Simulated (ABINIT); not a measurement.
# TiAu (P1) in ABINIT: single point with LDA

Aim: the single point of TiAu with LDA.

All numbers are computed with ABINIT 10.8.3 (patched build); they aren't measurements. Logs are shortened: lines on timing, memory, paths and dates and some standing lists are left out, and cuts for length are marked. The log counts tension as positive stress, the text compression.

## (1) The cell of the first run

The typed cell holds 2 atoms: a = 3.254 Å, b = 3.254 Å, c = 3.254 Å, α = 90.00°, β = 90.00°, γ = 90.00°.

## (2) Single point, LDA (atoms moved at random)

The input, run.abi:

```
pp_dirpath "./"
pseudos "Au.LDA_PW-JTH.xml, Ti.LDA_PW-JTH.xml"

acell 6.1491688095 6.1491688095 6.1491688095
rprim
     1.0000000000     0.0000000000     0.0000000000
     0.0000000000     1.0000000000     0.0000000000
     0.0000000000     0.0000000000     1.0000000000
ntypat 2
znucl 79 22
natom 2
typat 1 2
xcart
     0.0753268460    -0.1397755700     0.0417488200
     1.7724635620     1.6016155460     1.5258559180 Angstrom
chkprim 0
chksymtnons 0
tolsym 1.0e-6

ecut 15.0
pawecutdg 30.0

kptopt 1
ngkpt 6 6 6
nshiftk 1
shiftk 0.0 0.0 0.0

ixc 7

nband 16
occopt 3
tsmear 0.05 eV

nstep 100
tolvrs 1.0e-9

iomode 3
prtwf 0
prtden 0
prteig 0
prtebands 0
enunit 1
```

Potentials or basis: JTH PAW LDA v2.0.

Run with:

```sh
$ abinit run.abi > log 2>&1
```

run.abo:

```text
.Version 10.8.3 of ABINIT
 Symmetries : space group P1 (#  1); Bravais aP (primitive triclinic)
================================================================================
 Values of the parameters that define the memory need of the present run
     intxc =       0    ionmov =       0      iscf =      17    lmnmax =      18
     lnmax =       6     mgfft =      24  mpssoang =       3    mqgrid =    3001
     natom =       2  nloc_mem =       2    nspden =       1   nspinor =       1
    nsppol =       1      nsym =       1    n1xccc =       1    ntypat =       2
    occopt =       3   xclevel =       1
       mpw =         661          nfft =       13824          nkpt =         112
 PAW method is used; the additional fine FFT grid is defined by:
   mgfftf=        32    nfftf =     32768
================================================================================
================================================================================

--------------------------------------------------------------------------------
------------- Echo of variables that govern the present computation ------------
--------------------------------------------------------------------------------
 -outvars: echo values of preprocessed input variables --------
            acell      6.1491688095E+00  6.1491688095E+00  6.1491688095E+00 Bohr
              amu      1.96966540E+02  4.78800000E+01
          chkprim           0
      chksymtnons           0
             ecut      1.50000000E+01 Hartree
           enunit           1
                       outvar_i_n : Printing only first  50 k-points.
              ixc           7
                       outvar_i_n : Printing only first  50 k-points.
         kptrlatt        6    0    0      0    6    0      0    0    6
          kptrlen      3.68950129E+01
            natom           2
            nband          16
            ngfft          24      24      24
          ngfftdg          32      32      32
             nkpt         112
            nstep         100
             nsym           1
           ntypat           2
                       prtocc : prtvol=0, do not print more k-points.
           occopt           3
        pawecutdg      3.00000000E+01 Hartree
           prtden           0
        prtebands           0
           prteig           0
            prtwf           0
          spgroup           1
           tolsym      1.00000000E-06
           tolvrs      1.00000000E-09
           tsmear      1.83746611E-03 Hartree
            typat      1  2
           useylm           1
                       outvars : Printing only first  50 k-points.
           xangst      7.5326846000E-02 -1.3977557000E-01  4.1748820000E-02
                       1.7724635620E+00  1.6016155460E+00  1.5258559180E+00
            xcart      1.4234710887E-01 -2.6413754639E-01  7.8893835880E-02
                       3.3494707003E+00  3.0266147409E+00  2.8834497926E+00
             xred      2.3149000016E-02 -4.2955000029E-02  1.2830000009E-02
                       5.4470300037E-01  4.9219900034E-01  4.6891700032E-01
            znucl       79.00000   22.00000

================================================================================

 chkinp: Checking input parameters for consistency.

================================================================================
== DATASET  1 ==================================================================

--- !DatasetInfo
iteration_state: {dtset: 1, }
dimensions: {natom: 2, nkpt: 112, mband: 16, nsppol: 1, nspinor: 1, nspden: 1, mpw: 661, }
cutoff_energies: {ecut:  15.0, pawecutdg:  30.0, }
electrons: {nelect:   2.30000000E+01, charge:   0.00000000E+00, occopt:   3.00000000E+00, tsmear:   1.83746611E-03, }
meta: {optdriver: 0, ionmov: 0, optcell: 0, iscf: 17, paral_kgb: 0, }
...

 Exchange-correlation functional for the present dataset will be:
  LDA: Perdew-Wang 92 LSD fit to Ceperley-Alder data - ixc=7
  J.P.Perdew and Y.Wang, PRB 45, 13244 (1992)

 Real(R)+Recip(G) space primitive vectors, cartesian coordinates (Bohr,Bohr^-1):
 R(1)=  6.1491688  0.0000000  0.0000000  G(1)=  0.1626236  0.0000000  0.0000000
 R(2)=  0.0000000  6.1491688  0.0000000  G(2)=  0.0000000  0.1626236  0.0000000
 R(3)=  0.0000000  0.0000000  6.1491688  G(3)=  0.0000000  0.0000000  0.1626236
 Unit cell volume ucvol=  2.3251407E+02 bohr^3
 Angles (23,13,12)=  9.00000000E+01  9.00000000E+01  9.00000000E+01 degrees

 Coarse grid specifications (used for wave-functions):

 getcut: wavevector=  0.0000  0.0000  0.0000  ngfft=  24  24  24
         ecut(hartree)=     15.000   => boxcut(ratio)=   2.23864

 getcut : COMMENT -
[... 50 lines left out ...]
 ETOT 12  -93.076368364744     3.435E-06 3.877E-04 1.016E-03
 ETOT 13  -93.076368371318    -6.574E-09 2.624E-03 1.489E-03
 ETOT 14  -93.076366658573     1.713E-06 4.030E-04 1.065E-03
 ETOT 15  -93.076365252037     1.407E-06 7.798E-04 1.708E-04
 ETOT 16  -93.076364955345     2.967E-07 4.660E-04 9.836E-07
 ETOT 17  -93.076364996306    -4.096E-08 6.183E-04 8.431E-07
 ETOT 18  -93.076364999235    -2.928E-09 2.660E-04 3.131E-07
 ETOT 19  -93.076365000285    -1.050E-09 3.612E-04 1.196E-07
 ETOT 20  -93.076364999631     6.539E-10 1.307E-04 3.932E-08
 ETOT 21  -93.076364999731    -1.003E-10 1.811E-04 4.742E-09
 ETOT 22  -93.076364999766    -3.499E-11 6.097E-05 1.848E-09
 ETOT 23  -93.076364999765     1.108E-12 1.123E-04 2.007E-10

 At SCF step   23       nres2   =  2.01E-10 < tolvrs=  1.00E-09 =>converged.

 Cartesian components of stress tensor (hartree/bohr^3)
  sigma(1 1)=  2.43935382E-04  sigma(3 2)=  2.81767164E-05
  sigma(2 2)=  2.48195122E-04  sigma(3 1)=  1.76238927E-05
  sigma(3 3)=  2.51710394E-04  sigma(2 1)= -1.44614993E-05

--- !ResultsGS
iteration_state: {dtset: 1, }
comment   : Summary of ground state results
lattice_vectors:
- [  6.1491688,   0.0000000,   0.0000000, ]
- [  0.0000000,   6.1491688,   0.0000000, ]
- [  0.0000000,   0.0000000,   6.1491688, ]
lattice_lengths: [   6.14917,    6.14917,    6.14917, ]
lattice_angles: [ 90.000,  90.000,  90.000, ] # degrees, (23, 13, 12)
lattice_volume:   2.3251407E+02
convergence: {deltae:  1.108E-12, res2:  2.007E-10, residm:  1.123E-04, diffor: null, }
etotal    :  -9.30763650E+01
entropy   :   0.00000000E+00
fermie    :   2.91850622E-01
cartesian_stress_tensor: # hartree/bohr^3
- [  2.43935382E-04,  -1.44614993E-05,   1.76238927E-05, ]
- [ -1.44614993E-05,   2.48195122E-04,   2.81767164E-05, ]
- [  1.76238927E-05,   2.81767164E-05,   2.51710394E-04, ]
pressure_GPa:  -7.2949E+00
xred      :
- [  2.3149E-02,  -4.2955E-02,   1.2830E-02, Au]
- [  5.4470E-01,   4.9220E-01,   4.6892E-01, Ti]
cartesian_forces: # hartree/bohr
- [  3.60034816E-03,   5.72157088E-03,  -6.98787126E-03, ]
- [ -3.60034816E-03,  -5.72157088E-03,   6.98787126E-03, ]
force_length_stats: {min:   9.72261410E-03, max:   9.72261410E-03, mean:   9.72261410E-03, }
...

 Integrated electronic density in atomic spheres:
 ------------------------------------------------
 Atom  Sphere_radius  Integrated_density
    1        2.50870          9.61834087
    2        2.30803         10.08255604

================================================================================

 ----iterations are completed or convergence reached----

 Mean square residual over all n,k,spin=   18.119E-08; max=  11.231E-05
 reduced coordinates (array xred) for    2 atoms
       0.023149000016     -0.042955000029      0.012830000009
       0.544703000372      0.492199000336      0.468917000321
 rms dE/dt=  3.4518E-02; max dE/dt=  4.2898E-02; dE/dt below (all hartree)
    1      -0.022067907463     -0.035118325505      0.042898409606
    2       0.022210389738      0.035247484885     -0.043040790351

 cartesian coordinates (angstrom) at end:
    1      0.07532684600000    -0.13977557000000     0.04174882000000
    2      1.77246356200000     1.60161554600000     1.52585591800000

 cartesian forces (hartree/bohr) at end:
    1      0.00360034815860     0.00572157087969    -0.00698787125702
    2     -0.00360034815860    -0.00572157087969     0.00698787125702
 frms,max,avg= 5.6133539E-03 6.9878713E-03  -1.159E-05 -1.050E-05  1.158E-05 h/b

 cartesian forces (eV/Angstrom) at end:
    1      0.18513734607548     0.29421500404536    -0.35933078753811
    2     -0.18513734607548    -0.29421500404536     0.35933078753811
 frms,max,avg= 2.8865026E-01 3.5933079E-01  -5.957E-04 -5.400E-04  5.953E-04 e/A
 length scales=  6.149168809500  6.149168809500  6.149168809500 bohr
              =  3.253999997775  3.253999997775  3.253999997775 angstroms
 Fermi (or HOMO) energy (eV) =   7.94166   Average Vxc (eV)= -11.58379
 Eigenvalues (   eV  ) for nkpt= 112  k points:
 kpt#   1, nband= 16, wtk=  0.00463, kpt=  0.0000  0.0000  0.0000 (reduced coord)
 -48.86789  -25.37666  -25.35905  -25.34375   -0.67816    1.74057    1.77567    3.53477
   3.63703    3.63991    8.15770    8.22942    9.86482    9.87022    9.96688   14.79068
 prteigrs : prtvol=0 or 1, do not print more k-points.

--- !EnergyTerms
iteration_state     : {dtset: 1, }
comment             : Components of total free energy in Hartree
kinetic             :  1.64638814270328E+01
hartree             :  1.51124526454581E+01
xc                  : -6.26616764131578E+00
Ewald energy        : -7.81876801592804E+01
psp_core            :  5.82601931697811E+00
local_psp           : -4.84503886362553E+01
PAW spherical_terms :  2.42658428245800E+00
internal            : -9.30752987649245E+01
'-kT*entropy'       : -1.08711487403919E-03
total_energy        : -9.30763858797985E+01
total_energy_eV     : -2.53273748655517E+03
...

--- !EnergyTermsDC
iteration_state     : {dtset: 1, }
comment             : '"Double-counting" decomposition of free energy'
band_energy         : -7.09776528748938E+00
Ewald energy        : -7.81876801592804E+01
psp_core            :  5.82601931697811E+00
xc_dc               : -1.41259864745036E+01
PAW spherical_terms :  5.10134719404181E-01
internal            : -9.30752778848911E+01
'-kT*entropy'       : -1.08711487403919E-03
total_energy_dc     : -9.30763649997651E+01
total_energy_dc_eV  : -2.53273691838052E+03
...

--- !EnergyTermsWithPAWCore
iteration_state     : {dtset: 1, }
comment             : 'Components of total free energy, including PAW core contributions'
Total energy        : -1.98535514793706E+04
Total energy DC     : -1.98535514584905E+04
Total energy (eV)   : -5.40242657659620E+05
Total energy DC (eV): -5.40242657091445E+05
...

 Cartesian components of stress tensor (hartree/bohr^3)
  sigma(1 1)=  2.43935382E-04  sigma(3 2)=  2.81767164E-05
  sigma(2 2)=  2.48195122E-04  sigma(3 1)=  1.76238927E-05
  sigma(3 3)=  2.51710394E-04  sigma(2 1)= -1.44614993E-05

-Cartesian components of stress tensor (GPa)         [Pressure= -7.2949E+00 GPa]
- sigma(1 1)=  7.17682672E+00  sigma(3 2)=  8.28987619E-01
- sigma(2 2)=  7.30215259E+00  sigma(3 1)=  5.18512826E-01
- sigma(3 3)=  7.40557548E+00  sigma(2 1)= -4.25471998E-01

== END DATASET(S) ==============================================================
================================================================================

 -outvars: echo values of variables after computation  --------
            acell      6.1491688095E+00  6.1491688095E+00  6.1491688095E+00 Bohr
           etotal     -9.3076365000E+01
            fcart      3.6003481586E-03  5.7215708797E-03 -6.9878712570E-03
                      -3.6003481586E-03 -5.7215708797E-03  6.9878712570E-03
           strten      2.4393538215E-04  2.4819512174E-04  2.5171039437E-04
                       2.8176716450E-05  1.7623892737E-05 -1.4461499260E-05
           xangst      7.5326846000E-02 -1.3977557000E-01  4.1748820000E-02
                       1.7724635620E+00  1.6016155460E+00  1.5258559180E+00
             xred      2.3149000016E-02 -4.2955000029E-02  1.2830000009E-02
                       5.4470300037E-01  4.9219900034E-01  4.6891700032E-01
 Calculation completed.
```

Run time: 1.7 min. Hardware: 1 thread of Arm Neoverse N1, shared host; peak memory 0.11 GiB.

Results:

```
Free energy                                           : -2532.7369 eV
Largest force                                         : 0.500 eV/Å
Band gap on the k mesh                                : none (metal or under the smearing width)
Valence electrons inside the program's atomic spheres : Au 9.62; Ti 10.08
```

Forces on the atoms (eV/Å):
```
Au   0.185  0.294 -0.359
Ti  -0.185 -0.294  0.359
```

Levels at points of the mesh, in eV from the Fermi level:
| k point | band 10 | band 11 | band 12 | band 13 | band 14 | band 15 |
| --- | --- | --- | --- | --- | --- | --- |
| (0.00, 0.00, 0.00) | -4.30 | 0.22 | 0.29 | 1.92 | 1.93 | 2.03 |
| (0.50, 0.00, 0.00) | -3.79 | -2.41 | -0.59 | 0.37 | 0.40 | 1.55 |
| (0.00, 0.50, 0.00) | -3.79 | -2.41 | -0.60 | 0.35 | 0.39 | 1.54 |
| (0.50, 0.50, 0.00) | -2.10 | -0.26 | -0.21 | 0.78 | 1.89 | 1.90 |
| (0.00, 0.00, 0.50) | -3.80 | -2.40 | -0.61 | 0.34 | 0.36 | 1.54 |
| (0.50, 0.00, 0.50) | -2.08 | -0.28 | -0.21 | 0.83 | 1.92 | 1.94 |
| (0.00, 0.50, 0.50) | -2.05 | -0.30 | -0.21 | 0.88 | 1.95 | 1.96 |
| (0.50, 0.50, 0.50) | -1.90 | -1.85 | -1.84 | 2.22 | 2.23 | 2.30 |

Caveat: the cutoff is too short for stress, so the log's stress isn't used.
